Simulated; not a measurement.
# Energy landscape near a NaSbTe$_{2}$ structure

Computed with DFT PBEsol, scalar-relativistic, plane waves, PAW.

Plane waves to 420 eV, a k mesh through Γ of 9×9×9 on the computed 4-atom cell and Gaussian smearing (0.05 eV); no spin polarisation.

Reference cell:

```yaml
crystal:
  lattice:
    - [2.20055, 1.27049, 7.56234]
    - [-2.20055, 1.27049, 7.56234]
    - [0.00000, -2.54097, 7.56234]
  atoms:
    - { symbol: Na, position: [0.00000, 0.00000, 0.00000] }
    - { symbol: Sb, position: [0.50000, 0.50000, 0.50000] }
    - { symbol: Te, position: [0.24406, 0.24406, 0.24406] }
    - { symbol: Te, position: [0.75594, 0.75594, 0.75594] }
```

Each variant moves atoms of this cell by the vectors given, if any (Å), and then applies a symmetric strain (tensor components, Cartesian axes). The reference cell isn't relaxed at this level. Energies are per atom at zero smearing, counted from the lowest variant. Pressure is positive in compression.

1. strain (xx yy zz yz xz xy, %) -1.47 -1.47 7.53 0.00 0.00 0.00; moves: Te3 (0.000, 0.000, 0.212); Te4 (0.000, 0.000, -0.212)
2. strain (xx yy zz yz xz xy, %) 4.04 2.35 2.73 -0.24 0.99 0.16; moves: Te3 (-0.023, 0.011, -0.034); Te4 (0.023, -0.011, 0.034)
3. strain (xx yy zz yz xz xy, %) -4.47 -4.47 4.53 0.00 0.00 0.00; moves: Te3 (0.000, 0.000, 0.042); Te4 (0.000, 0.000, -0.042)

```csv
variant,ΔE (meV/atom),P (GPa),largest force (eV/Å),gap on mesh (eV),space group
1,131.6,-4.23,1.52,0.73,R-3m
2,23.4,-3.52,0.34,0.56,P-1
3,?,?,?,?,?
```

Task: Give the withheld rows.

Result:
```json
{"variant": "3", "ΔE (meV/atom)": "0.0", "P (GPa)": "0.22", "largest force (eV/Å)": "0.39", "gap on mesh (eV)": "0.80", "space group": "R-3m"}
```

Spin-orbit coupling is left out, which matters for the bands of heavy elements. An odd mesh misses points on the zone edge, so a gap read on it can be too wide.

Time and hardware: 3 timed runs behind this (PBEsol single point; inputs of 4 atoms) took 34 s to 2.8 min of wall time each, on one thread (processor not recorded). Launch command: `dft run input.yaml --threads 1 --pin off --max-ram 1331MiB --backend cpu --events-out ev --progress --plain --runs-dir out`. The program was a development build.
